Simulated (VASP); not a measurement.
# NbH2: single point with PBE

NbH2:

```xyz
3
Lattice="0.0000 2.2815 2.2815 2.2815 0.0000 2.2815 2.2815 2.2815 0.0000" Properties=species:S:1:pos:R:3 pbc="T T T"
Nb    0.0000    0.0000    0.0000
H     3.4223    3.4223    3.4223
H     1.1407    1.1407    1.1407
```

* Program: VASP 6.6.1
* Task: single point
* Functional: PBE
* Potentials or basis: VASP PAW PBE potentials, release 64 (Nb_sv_GW, H_GW)
* Cutoff: 450 eV
* k mesh: 5 × 5 × 5
* Occupations: gaussian, width 0.02 eV
* Spin: no spin polarisation

- Pressure: -1.6 GPa
- Band gap on the k mesh: none (metal or under the smearing width)

Levels at points of the mesh, in eV from the Fermi level:
```tsv
k point	band 3	band 4	band 5	band 6	band 7	band 8	band 9	band 10	band 11
(0.00, 0.00, 0.00)	-31.11	-31.11	-10.59	-1.25	-1.25	-1.25	-1.13	1.35	1.35
```

Run time: 5 s on 1 thread of AMD EPYC 9R45 (Zen 5) (shared host), peak memory 0.1 GiB.

Caveat: the k mesh is coarse (spacing up to 0.48 Å⁻¹), so the values aren't converged.
